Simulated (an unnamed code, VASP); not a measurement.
**Cross-check of B27P26F (F_P) between VASP and the unnamed code**

Wanted: the spread between two codes on one cell, functional and k mesh. The structure shown is the start of the unnamed-code relaxation below; VASP solves that cell, so the two are compared at the walk's first step.

Method: plane waves, with VASP 6.6.1 beside it; r2SCAN, in the unnamed code.

## (1) Starting point

The cell holds 54 atoms: 27 B, 26 P and 1 F. Cell: a = 9.623 Å, b = 9.623 Å, c = 9.623 Å, α = 60.0°, β = 60.0°, γ = 60.0°. It derives from BP (BP (F-43m)). Nearest the centre at fractional (0.250, 0.583, 0.583): F54 at 0.05 Å, B9 at 1.92 Å, B18 at 1.92 Å, B17 at 1.99 Å, B15 at 2.01 Å, P31 at 3.17 Å, P29 at 3.18 Å, P52 at 3.20 Å. The cell carries charge +1.

Structure file:

```
B P F
1.0
     0.00000    6.80456    6.80456
     6.80456    0.00000    6.80456
     6.80456    6.80456    0.00000
B P F
27 26 1
Direct
  0.99829 0.00597 0.99966
  0.00224 0.99390 0.33379
  0.00204 0.99445 0.67096
  0.99387 0.33574 0.00322
  0.99826 0.33745 0.33610
  0.00375 0.33513 0.66063
  0.99470 0.67153 0.00124
  0.99793 0.67280 0.32992
  0.00602 0.66315 0.66435
  0.32942 0.99743 0.00089
  0.32981 0.99755 0.33334
  0.33321 0.99663 0.67269
  0.32749 0.33313 0.00391
  0.32883 0.33854 0.33476
  0.33426 0.32721 0.66823
  0.33931 0.66360 0.00008
  0.33904 0.66357 0.32997
  0.32804 0.66677 0.66677
  0.66722 0.99607 0.00572
  0.66084 0.99999 0.33502
  0.66944 0.99916 0.66102
  0.67012 0.33618 0.99419
  0.66750 0.32902 0.33886
  0.66106 0.33586 0.66582
  0.67153 0.66118 0.00055
  0.66670 0.66232 0.33908
  0.66059 0.66813 0.67043
  0.24953 0.25614 0.24717
  0.24736 0.25618 0.58044
  0.25549 0.24936 0.91667
  0.25330 0.57968 0.25403
  0.25330 0.58736 0.91274
  0.25180 0.92124 0.24463
  0.24731 0.91602 0.58952
  0.24975 0.91345 0.92273
  0.58920 0.24584 0.24975
  0.58820 0.25044 0.57785
  0.58101 0.24725 0.91544
  0.58706 0.58664 0.24498
  0.58700 0.58684 0.58086
  0.58635 0.57714 0.91910
  0.57837 0.91978 0.25392
  0.58040 0.91301 0.58890
  0.57949 0.92201 0.91373
  0.91410 0.24908 0.24724
  0.92250 0.24633 0.58081
  0.91691 0.25588 0.91305
  0.92200 0.58086 0.25134
  0.91216 0.58607 0.58773
  0.91306 0.58311 0.92268
  0.92111 0.91138 0.24869
  0.91763 0.91590 0.58836
  0.91475 0.91780 0.92199
  0.24995 0.58569 0.57740
```

## (2) the unnamed code: relaxation, r2SCAN

The unnamed code runs on its PAW soft_1 files.

The two programs are compared at the cell with which this relaxation starts, whose forces are those of its first step.

Contents of input.yaml:

```yaml
crystal:
  lattice:
    - [0.0, 2.26818541, 2.26818541]
    - [2.26818541, 0.0, 2.26818541]
    - [2.26818541, 2.26818541, 0.0]
  atoms:
    - { symbol: B, position: [0.0, 0.0, 0.0] }
    - { symbol: P, position: [0.75, 0.75, 0.75] }
  supercell: [3, 3, 3]
  defects: [{ substitution: { at: 9, symbol: F } }]
total_charge: 1
basis:
  ecutwfc: 500
  xc_grid: 2
hamiltonian:
  xc: r2scan
  pseudopotentials: { kind: paw, paw: { folder: soft_1 } }
kpoints:
  mp_grid: { grid: [2, 2, 2], shift: [0.5, 0.5, 0.5] }
magnetization:
  spin_polarized: true
  initial_magnetization: 1
  spin_locking: { lock_magnetization: hard }
scf:
  occupations: { method: fixed }
  max_iter: 80
output:
  forces: true
  charged_corrections: { epsilon: 9.31, static_epsilon: 9.42 }
relax:
  f_tol: 0.02
  max_steps: 80
  random_displacement: { amplitude: 0.05, seed: 6254 }
checkpoint:
  write: "../qp1_M1.relax.run"
  compress: false
  write_wavefunctions: true
  write_every: 100000
```

The run is started by

```
$ dft run input.yaml --threads 4 --pin off --max-ram 7536MiB --backend cpu --events-out ev --progress --plain --runs-dir out
```

Numbers of over 12 decimals in the logs are rounded to 6 here.

The log of the run:

```text
Warning: This run holds its total moment fixed (magnetization.spin_locking.lock_magnetization: hard) and mixes its density by anderson or broyden (scf.mixing.algorithm, typed or taken by auto). Slabs with a fixed moment have converged under broyden above another state at the same moment, at the default mixing steps and at smaller ones, and under scf.lower_state_search: standard, light or off a state that such a mixer [...]
Engine: dft, aarch64-unknown-linux-gnu
Pseudopotentials: kind: paw
Pseudopotential: B, paw, valence charge 3, recommended cutoff 500 eV (meta_gga), soft_1/B.paw
Pseudopotential: P, paw, valence charge 5, recommended cutoff 500 eV (meta_gga), soft_1/P.paw
Pseudopotential: F, paw, valence charge 7, recommended cutoff 500 eV (meta_gga), soft_1/F.paw
Functional definition: r2SCAN
  parameter k0 = 0.174
  parameter k1 = 0.065
  parameter a1 = 4.9479
  exchange = r2scan_x(k0 = k0, k1 = k1, a1 = a1)
  correlation = r2scan_c
Crystal: 54 atoms, lattice volume = 630.129 Å³
Basis set: ecut = 500 eV, 16049 PW (Γ), exchange–correlation on 144×144×144 points (8 copies of the dense FFT grid, shifted against one another)
Bands: 163, of which v1, the nominal top of the filled ones, is band 109 counted from 1 (108 counted from 0)
Symmetry: 1 space group operations
k-points: 4 of 8 (time reversal used)
Non-local potential: B, projectors of the file, l = 0: 2, l = 1: 2, l = 2: 1
Non-local potential: P, projectors of the file, l = 0: 2, l = 1: 2, l = 2: 1
Non-local potential: F, projectors of the file, l = 0: 2, l = 1: 2, l = 2: 1
PAW form: soft (Blöchl's): semilocal exchange-correlation on the pseudo side does not see the compensation charge
PAW frozen core: B, regenerated for the run's functional (the file was generated under x = pbe(κ = 0.804, μ = 0.219515), c = pbe(β = 0.066725))
PAW frozen core: P, regenerated for the run's functional (the file was generated under x = pbe(κ = 0.804, μ = 0.219515), c = pbe(β = 0.066725))
PAW frozen core: F, regenerated for the run's functional (the file was generated under x = pbe(κ = 0.804, μ = 0.219515), c = pbe(β = 0.066725))
PAW one-centre angular grid: B, 302 points (default); XC on 223 of its mesh's 2233 points in the sphere
PAW one-centre angular grid: P, 302 points (default); XC on 160 Gauss nodes
PAW one-centre angular grid: F, 302 points (default); XC on 160 Gauss nodes
Initial density: superposition of atomic densities (chi_scale 0.1, normalization cell, long waves 7 % of neutral atoms scaled as one to the charged cell's electrons (reshape's long-wave potential 1.07 eV rms, cloud 1.41 Å wide))
Starting moments: Σ|m| = 1 μB on 54 of 54 sites
Initial wavefunctions: pseudopotential atomic-orbital guess
Functional: x = r2scan, c = r2scan; τ floored in thin density (d = 2e-4 eV/Å³)
SCF iter   1: F=—  HF=-24845.328861 eV  |F-HF|=—  |Δ(HF+E_count)|=         —  Δρ=9.27e-2 (↑8.93e-2 ↓9.27e-2)  dr2=3.54e2  dr2_τ=2.78e0  dr2_m=3.74e-2  M=1.000 μB ∫|m|=1.000 μB  β_m=1.20  ethr=3.10e-3  ⟨swp⟩=6.0  Hψ=5028  notcnv=0  defer=410
preconditioner: auto → Resta (q_TF=auto, 2.284 Å⁻¹)  ε∞=4.5  [insulator: Δε(μ)=0.018 eV  Ē_g=11.644 eV  n_scr=136 (ndim 8)  ℏωp=21.8 eV  f_vac=0.000  ε∞_Penn≈4.5]
spin=Collinear: Resta preconditioning applied to the charge; magnetization (m = ρ↑ − ρ↓) channel mixes plain (no charge-response kernel on spin).
SCF iter   2: F=—  HF=-24809.727897 eV  |F-HF|=—  |Δ(HF+E_count)|=    3.56e1  Δρ=4.01e-2 (↑3.84e-2 ↓4.01e-2)  dr2=3.30e1  dr2_τ=9.19e-1  dr2_m=2.99e-2  M=1.000 μB ∫|m|=1.039 μB  β_m=1.20  ethr=3.10e-3  ⟨swp⟩=6.1  Hψ=5416  notcnv=0  defer=412  κ⁻¹=1.0e0(r=1)
SCF iter   3: F=—  HF=-24805.387589 eV  |F-HF|=—  |Δ(HF+E_count)|=    4.34e0  Δρ=2.40e-2 (↑2.40e-2 ↓2.40e-2)  dr2=1.43e1  dr2_τ=6.00e-2  dr2_m=5.21e-4  M=1.000 μB ∫|m|=1.083 μB  β_m=1.20  ethr=3.10e-3  ⟨swp⟩=2.6  Hψ=2284  notcnv=0  defer=414  κ⁻¹=1.5e-2(r=2)
SCF iter   4: F=—  HF=-24803.542291 eV  |F-HF|=—  |Δ(HF+E_count)|=    1.85e0  Δρ=9.90e-3 (↑9.90e-3 ↓9.52e-3)  dr2=2.48e0  dr2_τ=1.67e-2  dr2_m=9.14e-4  M=1.000 μB ∫|m|=1.162 μB  β_m=1.20  ethr=3.10e-3  ⟨swp⟩=3.6  Hψ=2330  notcnv=0  defer=416  κ⁻¹=2.0e-3(r=3)
SCF iter   5: F=—  HF=-24803.283145 eV  |F-HF|=—  |Δ(HF+E_count)|=   2.59e-1  Δρ=4.63e-3 (↑4.44e-3 ↓4.63e-3)  dr2=5.73e-1  dr2_τ=2.68e-3  dr2_m=9.65e-4  M=1.000 μB ∫|m|=1.164 μB  β_m=1.20  ethr=1.14e-3  ⟨swp⟩=3.9  Hψ=1593  notcnv=0  defer=420  κ⁻¹=5.3e-4(r=4)
[...]
k-point 2 ↑: bands = [... 105 lower, 7.6707, 8.0799, 8.2572, 9.2602, 9.8911, 10.3952, 10.9152, 11.6955, ... 50 higher]
  k-point 3 ↓: bands = [... 105 lower, 7.6828, 8.1199, 8.3546, 9.7699, 10.7910, 11.1271, 11.2634, 11.7218, ... 50 higher]
--- Relaxed structure (8 steps of the walk, 7 accepted, 0 SCFs on fresh bases) ---
  F+E_penalty+E_count = -24806.13515364 eV   max|allowed force component| = 1.559e-2 eV/Å
  atoms:
    - { symbol: B, position: [-7.802296321640416e-5, -6.479995616050096e-5, 0.00050395] }
    - { symbol: P, position: [0.250525, 0.249742, 0.250306] }
    - { symbol: B, position: [-0.000514446, -0.000338393, 0.334018] }
    - { symbol: P, position: [0.248823, 0.250956, 0.582211] }
    - { symbol: B, position: [-0.000268611, -0.000435396, 0.667565] }
    - { symbol: P, position: [0.248945, 0.250738, 0.919089] }
    - { symbol: B, position: [-0.000482715, 0.333456, 0.000200913] }
    - { symbol: P, position: [0.248831, 0.581623, 0.251518] }
    - { symbol: B, position: [0.000582754, 0.333073, 0.333641] }
    - { symbol: F, position: [0.182858, 0.604188, 0.604608] }
    - { symbol: B, position: [-0.000571398, 0.333471, 0.667684] }
    - { symbol: P, position: [0.249131, 0.581828, 0.918522] }
    - { symbol: B, position: [-0.000229797, 0.666988, 0.000123062] }
    - { symbol: P, position: [0.248912, 0.918523, 0.251348] }
    - { symbol: B, position: [-0.000549602, 0.667113, 0.334022] }
    - { symbol: P, position: [0.249093, 0.917952, 0.582409] }
    - { symbol: B, position: [-0.000718203, 0.666443, 0.666974] }
    - { symbol: P, position: [0.249492, 0.916734, 0.917278] }
    - { symbol: B, position: [0.334702, -0.00100098, -0.000424686] }
    - { symbol: P, position: [0.584373, 0.249309, 0.249871] }
    - { symbol: B, position: [0.335372, -0.000507373, 0.333231] }
    - { symbol: P, position: [0.586107, 0.250628, 0.582128] }
    - { symbol: B, position: [0.334592, -0.000909674, 0.667608] }
    - { symbol: P, position: [0.584412, 0.249335, 0.917208] }
    - { symbol: B, position: [0.335378, 0.332645, 6.582212868316839e-5] }
    - { symbol: P, position: [0.586111, 0.581601, 0.251153] }
    - { symbol: B, position: [0.335389, 0.332511, 0.333090] }
    - { symbol: P, position: [0.585756, 0.581843, 0.582387] }
    - { symbol: B, position: [0.347035, 0.293664, 0.680105] }
    - { symbol: P, position: [0.584034, 0.582678, 0.916985] }
    - { symbol: B, position: [0.334589, 0.667065, -0.000344527] }
    - { symbol: P, position: [0.584401, 0.916655, 0.249896] }
    - { symbol: B, position: [0.347018, 0.679535, 0.294253] }
    - { symbol: P, position: [0.584038, 0.916436, 0.583235] }
    - { symbol: B, position: [0.346790, 0.678971, 0.679523] }
    - { symbol: P, position: [0.584113, 0.916495, 0.917043] }
    - { symbol: B, position: [0.667489, -0.000288809, 0.00028301] }
    - { symbol: P, position: [0.917687, 0.249532, 0.250062] }
    - { symbol: B, position: [0.667423, -0.000291026, 0.333576] }
    - { symbol: P, position: [0.917709, 0.249407, 0.583494] }
    - { symbol: B, position: [0.667843, -0.00182258, 0.667425] }
    - { symbol: P, position: [0.917054, 0.249592, 0.917038] }
    - { symbol: B, position: [0.667421, 0.333015, 0.000277201] }
    - { symbol: P, position: [0.917718, 0.582928, 0.249962] }
    - { symbol: B, position: [0.667396, 0.332412, 0.332940] }
    - { symbol: P, position: [0.916203, 0.582846, 0.583410] }
    - { symbol: B, position: [0.667506, 0.332591, 0.668084] }
    - { symbol: P, position: [0.916869, 0.582806, 0.917707] }
    - { symbol: B, position: [0.667898, 0.666882, -0.00134928] }
    - { symbol: P, position: [0.917058, 0.916470, 0.250153] }
    - { symbol: B, position: [0.667504, 0.667532, 0.333142] }
    - { symbol: P, position: [0.916803, 0.917194, 0.583374] }
    - { symbol: B, position: [0.667838, 0.666762, 0.667313] }
    - { symbol: P, position: [0.917134, 0.916414, 0.916988] }
```

It took 9.9 min on 4 threads of Arm Neoverse V1, shared host; peak memory 3.6 GiB.

## (3) VASP: single point, r2SCAN, start cell

The same cell, functional and mesh now go to VASP, with its own data sets.

Lines of VASP's logs that name or quote its potential files are left out.

Contents of INCAR:

```
SYSTEM = B27P26F
PREC = Accurate
ENCUT = 580
EDIFF = 1E-06
NELM = 200
ISMEAR = 0
SIGMA = 0.01
LREAL = Auto
ALGO = Normal
METAGGA = R2SCAN
LASPH = .TRUE.
NELECT = 217
NBANDS = 152
ISPIN = 2
MAGMOM = 0 0 0 0 0 0 0 0 0 0.01 0 0.01 0 0 0.09 0.01 0.09 0.13 0 0 0 0 0 0 0 0 0.01 -0 -0 -0 -0 -0 -0 -0 0 -0 -0 -0 -0 -0 -0 -0 -0 -0 -0 -0 -0 -0 0 0 -0 0 -0 0.02
LORBIT = 11
LWAVE = .FALSE.
LCHARG = .FALSE.
ISIF = 2
ISYM = 0
NUPDOWN = 1
GGA_COMPAT = .FALSE.
LMIXTAU = .TRUE.
KPAR = 4
```

Contents of POSCAR:

```
B27P26F
1.0
    0.0000000000      6.8045562257      6.8045562257
    6.8045562257      0.0000000000      6.8045562257
    6.8045562257      6.8045562257      0.0000000000
B P F
27 26 1
Direct
    0.9982884262      0.0059690153      0.9996561862
    0.0022352670      0.9939018801      0.3337900261
    0.0020392954      0.9944482052      0.6709569807
    0.9938688140      0.3357372508      0.0032194605
    0.9982577115      0.3374451505      0.3361010511
    0.0037530001      0.3351300841      0.6606299295
    0.9946970091      0.6715336531      0.0012399780
    0.9979276386      0.6727992757      0.3299163716
    0.0060156752      0.6631459643      0.6643475122
    0.3294222908      0.9974266507      0.0008915350
    0.3298134258      0.9975491422      0.3333378291
    0.3332069609      0.9966337996      0.6726877328
    0.3274926279      0.3331307619      0.0039097333
    0.3288311428      0.3385415483      0.3347618749
    0.3342580948      0.3272101701      0.6682329970
    0.3393061830      0.6635969856      0.0000783299
    0.3390384212      0.6635695041      0.3299736126
    0.3280389530      0.6667678757      0.6667664061
    0.6672150026      0.9960674879      0.0057233710
    0.6608418464      0.9999889045      0.3350189820
    0.6694449056      0.9991618116      0.6610227546
    0.6701178370      0.3361773236      0.9941897019
    0.6675042206      0.3290227791      0.3388566313
    0.6610574372      0.3358628284      0.6658202754
    0.6715265255      0.6611830148      0.0005458108
    0.6666983635      0.6623170344      0.3390805254
    0.6605854006      0.6681276999      0.6704266007
    0.2495253098      0.2561411710      0.2471680657
    0.2473570567      0.2561807034      0.5804352068
    0.2554863157      0.2493614490      0.9166650687
    0.2532980760      0.5796810063      0.2540315551
    0.2532957246      0.5873576274      0.9127374062
    0.2518043709      0.9212409733      0.2446346161
    0.2473081189      0.9160188840      0.5895170628
    0.2497531718      0.9134455347      0.9227332822
    0.5892049925      0.2458369722      0.2497487630
    0.5881977997      0.2504402849      0.5778466471
    0.5810137897      0.2472538905      0.9154417707
    0.5870570934      0.5866381095      0.2449848226
    0.5870004402      0.5868427518      0.5808580852
    0.5863474219      0.5771353590      0.9191028471
    0.5783684298      0.9197848166      0.2539162647
    0.5804016264      0.9130071520      0.5888966697
    0.5794884882      0.9220075185      0.9137315930
    0.9141018596      0.2490786238      0.2472436768
    0.9225001296      0.2463330369      0.5808059878
    0.9169081411      0.2558804634      0.9130507257
    0.9220029627      0.5808577178      0.2513352735
    0.9121564719      0.5860717243      0.5877251752
    0.9130569715      0.5831083422      0.9226803765
    0.9211054758      0.9113819909      0.2486901341
    0.9176250872      0.9159003605      0.5883592357
    0.9147471626      0.9178036440      0.9219930429
    0.2499522296      0.5856893334      0.5773950379
```

Contents of KPOINTS:

```
Points of the shifted mesh
8
Reciprocal
 0.2500000000  0.2500000000  0.2500000000 1
 0.2500000000  0.2500000000  0.7500000000 1
 0.2500000000  0.7500000000  0.2500000000 1
 0.2500000000  0.7500000000  0.7500000000 1
 0.7500000000  0.2500000000  0.2500000000 1
 0.7500000000  0.2500000000  0.7500000000 1
 0.7500000000  0.7500000000  0.2500000000 1
 0.7500000000  0.7500000000  0.7500000000 1
```

PAW data sets: B, P and F (PBE family, release 64).

The run is started by

```
$ mpirun -np 8 vasp_std
```

The log of the run:

```text
[banner, memory and clock lines left out]
running    8 mpi-ranks, on    1 nodes
[...]
|                                                                             |
|           W    W    AA    RRRRR   N    N  II  N    N   GGGG   !!!           |
|           W    W   A  A   R    R  NN   N  II  NN   N  G    G  !!!           |
|           W    W  A    A  R    R  N N  N  II  N N  N  G       !!!           |
|           W WW W  AAAAAA  RRRRR   N  N N  II  N  N N  G  GGG   !            |
|           WW  WW  A    A  R   R   N   NN  II  N   NN  G    G                |
|           W    W  A    A  R    R  N    N  II  N    N   GGGG   !!!           |
|                                                                             |
|     For optimal performance we recommend to set                             |
|       NCORE = 2 up to number-of-cores-per-socket                            |
|     NCORE specifies how many cores store one orbital (NPAR=cpu/NCORE).      |
|     This setting can greatly improve the performance of VASP for DFT.       |
[...]
DAV:   5    -0.515749875340E+03   -0.37302E-01   -0.37198E-01  6040   0.126E+00BRMIX: very serious problems
 the old and the new charge density differ
 old charge density:   218.00000 new  217.00000
BRMIX: very serious problems
 the old and the new charge density differ
 old charge density:   218.00000 new  217.00000
BRMIX: very serious problems
 the old and the new charge density differ
 old charge density:   218.00000 new  217.00000
BRMIX: very serious problems
 the old and the new charge density differ
 old charge density:   218.00000 new  217.00000
    0.405E+01
DAV:   6    -0.486641315306E+03    0.29109E+02   -0.24543E+01  5608   0.118E+01    0.244E+01
DAV:   7    -0.457421394976E+03    0.29220E+02   -0.65642E+00  5944   0.657E+00    0.551E+00
DAV:   8    -0.464396916633E+03   -0.69755E+01   -0.10897E+01  5240   0.798E+00    0.254E+00
DAV:   9    -0.464138165952E+03    0.25875E+00   -0.14505E+00  5264   0.341E+00    0.184E+00
[...]
DAV:  20    -0.464766316204E+03    0.16788E-04   -0.63163E-05  5984   0.293E-02    0.642E-03
DAV:  21    -0.464766321828E+03   -0.56241E-05   -0.24330E-05  5248   0.113E-02    0.602E-03
DAV:  22    -0.464766322722E+03   -0.89391E-06   -0.75577E-07  3072   0.290E-03
   1 F= -.46476632E+03 E0= -.46476632E+03  d E =-.283950E-16  mag=     1.0000
```

From OUTCAR (step 3):

```text
  FREE ENERGIE OF THE ION-ELECTRON SYSTEM (eV)
  ---------------------------------------------------
  free  energy   TOTEN  =      -464.7663227217 eV

  energy  without entropy=     -464.7663227217  energy(sigma->0) =     -464.76632272

 magnetization (x)
# of ion       s       p       d       tot
------------------------------------------
    1        0.000   0.001   0.000   0.001
    2        0.001   0.002   0.000   0.002
    3        0.001   0.002   0.000   0.003
    4        0.001   0.002   0.000   0.003
    5        0.001   0.001   0.000   0.002
    6        0.001   0.002   0.000   0.003
    7        0.001   0.002   0.000   0.003
    8        0.001   0.002   0.000   0.003
    9        0.021   0.067   0.000   0.088
   10        0.003   0.008   0.000   0.011
   11        0.001   0.002   0.000   0.003
   12        0.004   0.010   0.000   0.014
   13        0.001   0.002   0.000   0.003
[...]
--------------------------------------------------
tot          0.142   0.310   0.000   0.451

[... 1 further part left out ...]
```

The run ends at a pressure of -3.48 GPa, with forces up to 2.5 eV/Å.

## (4) Comparison

Known differences besides the potentials themselves: VASP starts from the moments at which the unnamed code ended; VASP keeps PBE cores, the unnamed code makes them for the functional; fixed occupations in the unnamed code, narrow Gaussian smearing in VASP; the cutoff is 500 eV in the unnamed code and 580 eV in VASP (PREC = Accurate, projectors in real space). Total energies have different zeros and are not compared.

Forces on 8 of the 54 atoms, those with the largest forces and the largest differences (eV/Å; atoms numbered as in POSCAR):

```
atom         unnamed x, y, z            VASP x, y, z
  B9   1.848, -0.752, -1.195   1.879, -0.785, -1.227
 B17   -0.315, -1.257, 1.398   -0.347, -1.282, 1.424
 B18     0.702, 1.484, 1.886     0.732, 1.511, 1.911
 P30   0.706, -1.615, -0.915   0.708, -1.617, -0.914
 P33    0.252, 0.865, -1.796    0.254, 0.867, -1.798
 P39    0.429, 1.511, -1.428    0.434, 1.510, -1.430
 P40  -0.383, -0.723, -2.141  -0.388, -0.724, -2.140
 P50    -1.302, 0.525, 1.422    -1.302, 0.526, 1.421
```

The forces differ by 8.4 meV/Å r.m.s., which is 1.0 % of the r.m.s. force of 0.818 eV/Å (both taken over all components). Moments aren't recorded for both runs of this pair, so they may hold unlike magnetic states. The cell carries a charge of +1 e against a uniform background, so its pressure also hangs on how the neutralising background is counted, and in a defect's cell a gap may be the spacing between its levels.

## (5) Results

```yaml
r_m_s_force_difference_single_point_r2scan_start_cell: 1.0 % of the r.m.s. force
```

What this shows: The r.m.s. force difference is 1.0 % of the r.m.s. force (single point, r2SCAN, start cell), within the 3 % picked in this series as the mark of a large difference. How closely two codes agree says nothing of how well the functional describes the real material.

[Lines on the potential files, build, host, timing and source positions are cut from VASP's logs without a mark.]

[Logs are printed without paths, hosts, clocks, repeated set-up lines and the standing remarks that a program may print on its own settings, such as how far it seeks lower states.]

[Hosts, paths, dates, database ids (printed as entryN), source tags and the programs' standing remarks are cut or masked in the printed files.]

[VASP runs that did not converge can be left out without a line of their own.]
